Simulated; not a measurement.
Runs of the program on Ir. Symmetry: P6_3/mmc, No. 194, hexagonal system. The conventional cell has a = 2.751 Å, b = 2.751 Å, c = 4.462 Å, α = 90.00°, β = 90.00°, γ = 120.00°. Ir (site symmetry -6m2) has 12 Ir at 2.74 to 2.75 Å as nearest neighbours. This isn't the form of Ir at room conditions, which is fcc.

| task | level | cutoff (eV) | pressure (GPa) | V0 of scaled cells (Å³/atom) | B0 (GPa) |
| --- | --- | --- | --- | --- | --- |
| equation of state | PBEsol | - | - | 14.12 | 383 |
| equation of state | LDA | - | - | 13.91 | 401 |
| equation of state | r2SCAN | - | - | (a) | 373 |
| band structure | PBEsol | 277 | (b) | - | - |
| band structure | LDA | 277 | -17.8 | - | - |

Alike in all rows: potentials or basis all-electron LAPW, scalar-relativistic; no spin polarisation; cell as given; k mesh 11 × 11 × 6; smearing fermi-dirac 0.05 eV; basis error allowed 0.001 eV/atom.

Task: Estimate the missing entries.

Result: (a) 14.28; (b) -12.4.

Caveats: the cell was scaled at fixed shape and fractional positions, which overstates the stiffness of a crystal with free parameters, most of all of layers and chains (some runs).

Runs at the PBE level aren't shown here.

Wall times with 2 atoms in the input: LDA band structure, 37 s; PBEsol band structure, 46 s; LDA equation of state, 3.9 min; PBEsol equation of state, 4.3 min; r2SCAN equation of state, 4.6 min. They ran on one thread of Intel Xeon at 2.7 GHz. The times give a sense of scale, and aren't a controlled comparison. The hosts were shared, so the times are rough. The program was a development build.
